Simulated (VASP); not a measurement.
TaS2:

```xyz
6
Lattice="3.3385 0.0000 0.0000 -1.6693 2.8912 0.0000 0.0000 0.0000 12.5511" Properties=species:S:1:pos:R:3 pbc="T T T"
Ta    0.0000    0.0000    9.4133
Ta    0.0000    0.0000    3.1378
S     0.0000    1.9275    4.6874
S     1.6693    0.9637   10.9630
S     1.6693    0.9637    7.8637
S     0.0000    1.9275    1.5881
```

The cell is a database's computed one.

| Quantity | Value |
| --- | --- |
| Program | VASP 6.6.1 |
| Task | relaxation of cell and atoms |
| Functional | PBEsol |
| Dispersion | D3 |
| Potentials or basis | VASP PAW PBE potentials, release 64 (Ta_pv, S) |
| Cutoff | 600 eV |
| k mesh | 9 × 9 × 3 |
| Occupations | fermi-dirac, width 0.05 eV |
| Spin | no spin polarisation |

At the start: pressure -4.1 GPa; volume 20.19 Å³/atom.

Question: Where does the relaxation end?

Answer: Over 15 steps the energy falls by 29.8 meV/atom and the volume is 17.75 Å³/atom (-12.1 %); space group P6_3/mmc (No. 194, to 0.05 Å).

Step by step:
```tsv
step	energy change (eV)	largest force (eV/Å)	pressure (GPa)	volume (Å³)
1	0.0000	0.0293	-4.09	121.15
2	0.0452	1.1143	6.59	112.34
3	-0.0535	0.4275	0.07	117.31
4	-0.0734	0.1354	-0.26	116.19
5	-0.0737	0.1021	-0.30	116.06
6	-0.0893	0.1145	-0.16	115.00
7	-0.1302	0.1628	0.43	111.84
8	-0.1674	0.2555	2.22	105.56
9	-0.1748	0.1248	1.37	105.52
10	-0.1767	0.0613	0.18	105.46
11	-0.1772	0.0039	0.54	105.48
12	-0.1778	0.0039	0.46	105.65
13	-0.1787	0.0027	0.18	106.17
14	-0.1782	0.0008	-0.34	107.22
15	-0.1789	0.0004	0.01	106.51
```

Final structure:
```
Ta S
1.0
     3.27909    0.00000    0.00000
    -1.63954    2.83978    0.00000
     0.00000    0.00000   11.43822
Ta S
2 4
Cartesian
  0.0000 0.0000 8.5787
  0.0000 0.0000 2.8596
  0.0000 1.8932 4.4176
  1.6395 0.9466 10.1367
  1.6395 0.9466 7.0206
  0.0000 1.8932 1.3015
```

Caveat: the PAW data sets were made with another functional, which shifts forces and pressure a little.

Timing: the PBEsol+D3 cell relaxation behind this (6 atoms in its input) took 11 min on one MPI rank of Intel Xeon Platinum 8559C (Emerald Rapids). The command was `mpirun -np 1 vasp_std > vasp.out`. The host was shared, so the time is rough.
